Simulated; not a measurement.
# Point defect: Pb on a Ti site in TiO2

Level of theory: DFT PBE+U, scalar-relativistic, plane waves, PAW. Run with 420 eV cutoff, 2×2×2 k-mesh, Gaussian smearing of 0.01 eV, no spin polarisation, U_eff Ti 4.0 eV on d shells.

Host crystal, relaxed:

```cif
data_structure
_symmetry_space_group_name_H-M 'P 1'
_symmetry_Int_Tables_number 1
_cell_length_a 4.6404
_cell_length_b 4.6404
_cell_length_c 3.0061
_cell_angle_alpha 90.000
_cell_angle_beta 90.000
_cell_angle_gamma 90.000
_cell_volume 64.73
loop_
_atom_site_label
_atom_site_type_symbol
_atom_site_fract_x
_atom_site_fract_y
_atom_site_fract_z
_atom_site_occupancy
Ti1 Ti 0.50000 0.50000 0.00000 1
Ti2 Ti 0.00000 0.00000 0.50000 1
O1 O 0.69435 0.69435 0.50000 1
O2 O 0.80565 0.19435 0.00000 1
O3 O 0.19435 0.80565 0.00000 1
O4 O 0.30565 0.30565 0.50000 1
```

Supercell of 24 atoms, rows in host cell vectors: -1 1 0; 1 1 0; 0 -1 -2. Atoms relax at the host's cell, keeping the symmetry that the supercell leaves at the site. The cell is small, so energies carry finite-size errors of tenths of an eV. The host's Kohn–Sham gap is 2.26 eV.

Spin-orbit coupling is left out, which matters for the bands and energies of heavy elements.

Defect: Pb on a Ti site at (0.500, 0.500, 0.000) of the host cell, charge 0.

**Question.** Give the relaxed supercell.

**Answer.**
```
CELL_PARAMETERS angstrom
-4.64035 4.64035 0.00000
4.64035 4.64035 0.00000
0.00000 -4.64035 -6.01223
ATOMIC_POSITIONS crystal
Pb 0.25000 0.75000 0.50000
Ti 0.99348 0.49348 0.98696
Ti 0.75000 0.25000 0.50000
Ti 0.50652 0.00652 0.01304
Ti 0.62100 0.62100 0.24199
Ti 0.37508 0.37508 0.75016
Ti 0.12492 0.12492 0.24984
Ti 0.87900 0.87900 0.75801
O 0.11149 0.81781 0.22297
O 0.87266 0.56688 0.74533
O 0.62734 0.32155 0.25467
O 0.38851 0.09484 0.77703
O 0.93137 0.75000 0.50000
O 0.69794 0.50165 0.00331
O 0.44331 0.25000 0.50000
O 0.19464 0.99835 0.99669
O 0.56863 0.75000 0.50000
O 0.30536 0.50165 0.00331
O 0.05669 0.25000 0.50000
O 0.80206 0.99835 0.99669
O 0.11149 0.40516 0.22297
O 0.87266 0.17845 0.74533
O 0.62734 0.93312 0.25467
O 0.38851 0.68219 0.77703
```
Around the defect: 2 O at 2.09 Å, 4 O at 2.15 Å. The run ended with a moment of 0.00 μB (no spin polarisation).

Wall times with 24 atoms in the input, where recorded: PBE+U single point, 4.6 s on 4 threads of Arm Neoverse V1; PBE+U relaxation, 23 s on 4 threads of Intel Xeon at 2.6 GHz (Ice Lake). Launch command: `dft run input.yaml --threads 4 --pin off --max-ram 10240MiB --backend cpu --events-out ev --progress --plain --runs-dir out`. This isn't a like-for-like benchmark. The machines were shared, and the program was a development build.
